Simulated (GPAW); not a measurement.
# HfN (Fm-3m) in GPAW: further runs, part 2 of 2

GPAW 26.7.0. The steps go on from the part before.

## 3. Relaxation of cell and atoms, PBEsol

run.py

```python
from ase import Atoms
from ase.filters import FrechetCellFilter
from ase.io import write
from ase.optimize import BFGS
from gpaw import GPAW, PW, setup_paths

setup_paths.insert(0, '.')

atoms = Atoms(['Hf', 'N'],
              cell=[[0.0, 2.256, 2.256],
                    [2.256, 0.0, 2.256],
                    [2.256, 2.256, 0.0]],
              scaled_positions=[[0.0, 0.0, 0.0],
                                [0.5, 0.5, 0.5]],
              pbc=True)

calc = GPAW(mode=PW(800),
            xc='PBEsol',
            kpts={'size': (10, 10, 10), 'gamma': True},
            occupations={'name': 'fermi-dirac', 'width': 0.05},
            nbands=19,
            convergence={'density': 1e-05, 'forces': 0.0001},
            maxiter=150,
            txt='gpaw.txt')
atoms.calc = calc
opt = BFGS(FrechetCellFilter(atoms), trajectory='relax.traj', logfile='-')
done = opt.run(fmax=0.02, steps=60)
calc.write('gs.gpw')
write('result.traj', atoms)
print('Converged:', done)
print('Cell:', atoms.cell.cellpar().round(4))
print('Volume:', round(atoms.get_volume(), 4))
print(atoms.get_scaled_positions().round(5))
```

Potentials or basis: PAW data sets generated in the run's folder for this functional, pw.

Command:

```
$ gpaw-setup -f PBEsol Hf N
$ OMP_NUM_THREADS=1 python run.py
```

gpaw.txt:

```text
__  _  _
 | _ |_)|_||  |
 |__||  | ||/\| - 26.7.0

Input parameters:
  mode=PW(ecut=800.0),
  convergence={'density': 1e-05, 'forces': 0.0001},
  kpts=MonkhorstPack(size=(10, 10, 10), gamma=True),
  maxiter=150,
  nbands=19,
  occupations=Occupations(name='fermi-dirac', width=0.05),
  xc=XC(name='PBEsol')

Diagonalizing LCAO Hamiltonian
Converting LCAO to pw mode

              N

       Hf

Atoms  # Å, Bohr magnetons
|   | symbol |        x |        y |        z |    initial magnetic moments |
|---|--------|----------|----------|----------|-----------------------------|
| 0 |     Hf | 0.000000 | 0.000000 | 0.000000 | ( 0.0000,  0.0000,  0.0000) |
| 1 |      N | 2.256000 | 2.256000 | 2.256000 | ( 0.0000,  0.0000,  0.0000) |

Unit cell  # Å
| periodic |        x |        y |        z |  lengths |    angles |
|----------|----------|----------|----------|----------|-----------|
|      yes | 0.000000 | 2.256000 | 2.256000 | 3.190466 | 60.000000 |
|      yes | 2.256000 | 0.000000 | 2.256000 | 3.190466 | 60.000000 |
|      yes | 2.256000 | 2.256000 | 0.000000 | 3.190466 | 60.000000 |

[... 560 lines left out ...]
|  8 |  S6  |  1,-1, 0,  1, 0, 0,  1, 0,-1 |
[... 173 lines left out ...]
SCF iterations
|iter     | |      energy | eigst |  dens |force |
|---------|-|-------------|-------|-------|------|
|iter:   1| |  -20.513617 | -3.00 |       |      |
|iter:   2| |  -20.513562 | -5.95 | -2.75 |      |
|iter:   3| |  -20.513359c| -5.11 | -2.80 |      |
|iter:   4| |  -20.513364c| -6.30 | -3.46 |      |
|iter:   5| |  -20.513367c| -7.57c| -3.96 |      |
|iter:   6| |  -20.513367c| -8.34c| -4.36 |      |
|iter:   7| |  -20.513367c| -9.47c| -5.70c|      |
|iter:   8| |  -20.513367c| -9.96c| -6.08c|-24.90c|

Converged in 8 steps
Energy contributions relative to reference atoms: (reference = -411238.345407)

Energy contributions:
  Kinetic:          21.435705
  Coulomb:         -21.469918
  Zero:             -0.268668
  External:          0.000000
  Xc:              -20.207311
  Entropy:          -0.006348
  Spinorbit:         0.000000
  ----------------------------
  Free energy:     -20.516541
  Extrapolated:    -20.513367
[... 26 lines left out ...]
No gap
No difference between direct/indirect transitions

Stress tensor  # eV/Ang^3
|         x |         y |         z |
|-----------|-----------|-----------|
| -0.000091 |  0.000000 |  0.000000 |
|  0.000000 | -0.000091 |  0.000000 |
|  0.000000 |  0.000000 | -0.000091 |

Forces  # eV/Ang
|       x |       y |       z |
|---------|---------|---------|
| 0.00000 | 0.00000 | 0.00000 |  # Hf   0
| 0.00000 | 0.00000 | 0.00000 |  # N    1

# Writing to gs.gpw (mode='')
```

stdout:

```text
Step          Energy          fmax
BFGS:    0      -20.516275        0.115776
BFGS:    1      -20.516455        0.064935
BFGS:    2      -20.516541        0.001041
Converged: True
Cell: [ 3.1845  3.1845  3.1845 60.     60.     60.    ]
Volume: 22.8346
[[0.  0.  0. ]
 [0.5 0.5 0.5]]
```

Results:

| Property | Result |
| --- | --- |
| Free energy | -20.5165 eV |
| Relaxed volume | 11.42 Å³/atom |
| Relaxed cell | a = 3.184 Å, b = 3.184 Å, c = 3.184 Å, α = 60.00°, β = 60.00°, γ = 60.00° |
| Space group after relaxing (to 0.05 Å) | Fm-3m (No. 225) |
| Energy gained by relaxing | 0.1 meV/atom |
| Ionic steps | 3 |
| Pressure after relaxing | 0.0 GPa |
| Band gap on the k mesh | none (metal or under the smearing width) |

Step by step:
| step | energy change (eV) | largest force (eV/Å) | pressure (GPa) | volume (Å³) |
| --- | --- | --- | --- | --- |
| 1 | 0.0000 | 0.0000 | -1.62 | 22.96 |
| 2 | -0.0002 | 0.0000 | -0.91 | 22.91 |
| 3 | -0.0003 | 0.0000 | 0.01 | 22.83 |

Final structure:
```cif
data_structure
_symmetry_space_group_name_H-M 'P 1'
_symmetry_Int_Tables_number 1
_cell_length_a 3.1845
_cell_length_b 3.1845
_cell_length_c 3.1845
_cell_angle_alpha 60.000
_cell_angle_beta 60.000
_cell_angle_gamma 60.000
_cell_volume 22.83
loop_
_atom_site_label
_atom_site_type_symbol
_atom_site_fract_x
_atom_site_fract_y
_atom_site_fract_z
_atom_site_occupancy
Hf1 Hf 0.00000 0.00000 0.00000 1
N1 N 0.50000 0.50000 0.50000 1
```

Levels at points of the mesh, in eV from the Fermi level:
```tsv
k point	band 6	band 7	band 8	band 9	band 10	band 11	band 12	band 13
(0.00, 0.00, 0.00)	-3.01	-3.01	-3.01	-0.42	-0.42	-0.42	1.90	1.92
(0.50, 0.50, 0.00)	-5.45	-3.92	-3.70	-3.70	4.08	5.56	5.56	5.68
(0.50, 0.50, 0.50)	-8.98	-6.26	-6.26	3.29	3.71	3.71	4.44	8.90
```

Caveat: the real-space grid changes only in steps as the cell moves. Spin-orbit coupling is left out, which matters for the levels of Hf.

## 4. Relaxation of cell and atoms, PBEsol, target pressure 2 GPa, at which the enthalpy is minimised

Edit run.py of step 3 so:

```diff
@@ -4,2 +4,3 @@
 from ase.optimize import BFGS
+from ase.units import GPa
 from gpaw import GPAW, PW, setup_paths
@@ -25,3 +26,3 @@
 atoms.calc = calc
-opt = BFGS(FrechetCellFilter(atoms), trajectory='relax.traj', logfile='-')
+opt = BFGS(FrechetCellFilter(atoms, scalar_pressure=2 * GPa), trajectory='relax.traj', logfile='-')
 done = opt.run(fmax=0.02, steps=60)
```

Command:

```
$ gpaw-setup -f PBEsol Hf N
$ OMP_NUM_THREADS=1 python run.py
```

The run converged. Its results:

```
Free energy                                            : -20.5149 eV
Relaxed volume                                         : 11.34 Å³/atom
Relaxed cell                                           : a = 3.177 Å, b = 3.177 Å, c = 3.177 Å, α = 60.00°, β = 60.00°, γ = 60.00°
Space group after relaxing (to 0.05 Å)                 : Fm-3m (No. 225)
Energy change on relaxing (the enthalpy is what falls) : +0.7 meV/atom
Ionic steps                                            : 3
Pressure after relaxing                                : 2.0 GPa
Band gap on the k mesh                                 : none (metal or under the smearing width)
```

The path:
| step | energy change (eV) | largest force (eV/Å) | pressure (GPa) | volume (Å³) |
| --- | --- | --- | --- | --- |
| 1 | 0.0000 | 0.0000 | -1.62 | 22.96 |
| 2 | -0.0003 | 0.0000 | -0.01 | 22.84 |
| 3 | 0.0014 | 0.0000 | 2.02 | 22.68 |

Final structure:
```
CELL_PARAMETERS angstrom
0.00000 2.24666 2.24666
2.24666 0.00000 2.24666
2.24666 2.24666 0.00000
ATOMIC_POSITIONS crystal
Hf 0.00000 0.00000 0.00000
N 0.50000 0.50000 0.50000
```

Levels at points of the mesh, in eV from the Fermi level:
| k point | band 7 | band 8 | band 9 | band 10 | band 11 | band 12 |
| --- | --- | --- | --- | --- | --- | --- |
| (0.00, 0.00, 0.00) | -3.02 | -3.02 | -0.42 | -0.42 | -0.42 | 1.94 |
| (0.50, 0.50, 0.00) | -3.95 | -3.70 | -3.70 | 4.12 | 5.61 | 5.61 |
| (0.50, 0.50, 0.50) | -6.30 | -6.30 | 3.32 | 3.74 | 3.74 | 4.48 |

Caveat: the real-space grid changes only in steps as the cell moves. Spin-orbit coupling is left out, which matters for the levels of Hf.

## 5. Relaxation of cell and atoms, PBEsol, target pressure 5 GPa, at which the enthalpy is minimised

Edit run.py of step 4 so:

```diff
@@ -26,3 +26,3 @@
 atoms.calc = calc
-opt = BFGS(FrechetCellFilter(atoms, scalar_pressure=2 * GPa), trajectory='relax.traj', logfile='-')
+opt = BFGS(FrechetCellFilter(atoms, scalar_pressure=5 * GPa), trajectory='relax.traj', logfile='-')
 done = opt.run(fmax=0.02, steps=60)
```

Command:

```
$ gpaw-setup -f PBEsol Hf N
$ OMP_NUM_THREADS=1 python run.py
```

Results (log left out):

```yaml
Free_energy: -20.5089 eV
Relaxed_volume: 11.23 Å³/atom
Relaxed_cell: a = 3.167 Å, b = 3.167 Å, c = 3.167 Å, α = 60.00°, β = 60.00°, γ = 60.00°
Space_group_after_relaxing_to_0.05_Å: Fm-3m (No. 225)
Energy_change_on_relaxing_the_enthalpy_is_what_falls: +3.6 meV/atom
Ionic_steps: 3
Pressure_after_relaxing: 5.1 GPa
Band_gap_on_the_k_mesh: none (metal or under the smearing width)
```

Step by step:
| step | energy change (eV) | largest force (eV/Å) | pressure (GPa) | volume (Å³) |
| --- | --- | --- | --- | --- |
| 1 | 0.0000 | 0.0000 | -1.62 | 22.96 |
| 2 | 0.0007 | 0.0000 | 1.34 | 22.73 |
| 3 | 0.0073 | 0.0000 | 5.11 | 22.45 |

Final structure:
```yaml
crystal:
  lattice:
    - [0.00000, 2.23915, 2.23915]
    - [2.23915, 0.00000, 2.23915]
    - [2.23915, 2.23915, 0.00000]
  atoms:
    - { symbol: Hf, position: [0.00000, 0.00000, 0.00000] }
    - { symbol: N, position: [0.50000, 0.50000, 0.50000] }
```

Levels at points of the mesh, in eV from the Fermi level:
| k point | band 6 | band 7 | band 8 | band 9 | band 10 | band 11 | band 12 | band 13 |
| --- | --- | --- | --- | --- | --- | --- | --- | --- |
| (0.00, 0.00, 0.00) | -3.03 | -3.03 | -3.03 | -0.43 | -0.43 | -0.43 | 1.96 | 1.96 |
| (0.50, 0.50, 0.00) | -5.45 | -4.00 | -3.71 | -3.71 | 4.18 | 5.69 | 5.69 | 5.89 |
| (0.50, 0.50, 0.50) | -9.08 | -6.35 | -6.35 | 3.37 | 3.79 | 3.79 | 4.53 | 9.11 |

Caveat: the real-space grid changes only in steps as the cell moves.

## 6. Relaxation of cell and atoms, PBEsol, target pressure 10 GPa, at which the enthalpy is minimised

Edit run.py of step 5 so:

```diff
@@ -26,3 +26,3 @@
 atoms.calc = calc
-opt = BFGS(FrechetCellFilter(atoms, scalar_pressure=5 * GPa), trajectory='relax.traj', logfile='-')
+opt = BFGS(FrechetCellFilter(atoms, scalar_pressure=10 * GPa), trajectory='relax.traj', logfile='-')
 done = opt.run(fmax=0.02, steps=60)
```

Potentials or basis: PAW data sets generated in the run's folder for this functional, pw.

Command:

```
$ gpaw-setup -f PBEsol Hf N
$ OMP_NUM_THREADS=1 python run.py
```

It converged, with:

* Free energy: -20.4907 eV
* Relaxed volume: 11.05 Å³/atom
* Relaxed cell: a = 3.150 Å, b = 3.150 Å, c = 3.150 Å, α = 60.00°, β = 60.00°, γ = 60.00°
* Space group after relaxing (to 0.05 Å): Fm-3m (No. 225)
* Energy change on relaxing (the enthalpy is what falls): +12.8 meV/atom
* Ionic steps: 3
* Pressure after relaxing: 10.3 GPa
* Band gap on the k mesh: none (metal or under the smearing width)

The path:
```tsv
step	energy change (eV)	largest force (eV/Å)	pressure (GPa)	volume (Å³)
1	0.0000	0.0000	-1.62	22.96
2	0.0039	0.0000	3.66	22.56
3	0.0255	0.0000	10.28	22.10
```

Final structure:
```yaml
crystal:
  lattice:
    - [0.00000, 2.22728, 2.22728]
    - [2.22728, 0.00000, 2.22728]
    - [2.22728, 2.22728, 0.00000]
  atoms:
    - { symbol: Hf, position: [0.00000, 0.00000, 0.00000] }
    - { symbol: N, position: [0.50000, 0.50000, 0.50000] }
```

Levels at points of the mesh, in eV from the Fermi level:
| k point | band 5 | band 6 | band 7 | band 8 | band 9 | band 10 | band 11 | band 12 | band 13 | band 14 |
| --- | --- | --- | --- | --- | --- | --- | --- | --- | --- | --- |
| (0.00, 0.00, 0.00) | -17.70 | -3.05 | -3.05 | -3.05 | -0.44 | -0.44 | -0.44 | 2.00 | 2.00 | 2.22 |
| (0.50, 0.50, 0.00) | -16.60 | -5.44 | -4.08 | -3.71 | -3.71 | 4.26 | 5.81 | 5.81 | 6.08 | 8.51 |
| (0.50, 0.50, 0.50) | -14.70 | -9.18 | -6.43 | -6.43 | 3.44 | 3.87 | 3.87 | 4.62 | 9.31 | 9.31 |

Caveat: the real-space grid changes only in steps as the cell moves.

## 7. Overview

```tsv
cell	target pressure	gap on the mesh (eV)	pressure (GPa)
relaxed	-	none	0.0
relaxed to 2 GPa	2 GPa	none	2.0
relaxed to 5 GPa	5 GPa	none	5.1
relaxed to 10 GPa	10 GPa	none	10.3
```

Alike in all rows: task relaxation of cell and atoms; level PBEsol; potentials or basis PAW data sets generated in the run's folder for this functional, pw; no spin polarisation; k mesh 10 × 10 × 10; cutoff (eV) 800; smearing fermi-dirac 0.05 eV.

Caveats: the real-space grid changes only in steps as the cell moves.

Total energies depend on the potentials used, so only differences within one code and one set of settings carry meaning.
